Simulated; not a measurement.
**SrBrF (P4/nmm), zone-centre modes**

These are results of DFT PBE, scalar-relativistic, plane waves, PAW, not measurements. Settings: plane waves to 420 eV, k-mesh 6×6×4 (Γ-centred), Gaussian smearing 0.05 eV. No spin polarisation.

Reference structure (relaxed at this level; it needn't be the usual structure):

```
CELL_PARAMETERS angstrom
4.23880 0.00000 0.00000
0.00000 4.23880 0.00000
0.00000 0.00000 7.57936
ATOMIC_POSITIONS crystal
Sr 0.00000 0.50000 0.81732
Sr 0.50000 0.00000 0.18268
Br 0.50000 0.00000 0.64973
Br 0.00000 0.50000 0.35027
F 0.50000 0.50000 0.00000
F 0.00000 0.00000 0.00000
```

Harmonic modes by finite displacements of 0.02 Å, without the LO–TO term.

Task: At this geometry, is the structure stable against these modes?

Result: Yes: no mode is imaginary beyond 10 cm⁻¹, and only the three translations lie near zero.

Task: List the wavenumbers in cm⁻¹.

Result: 0, 0, 0, 83, 83, 86, 93, 93, 98, 115, 115, 155, 196, 196, 214, 262, 262, 277.

Cost: 1 run of about 1.8 core-minutes, on Arm Neoverse V1 (shared hosts).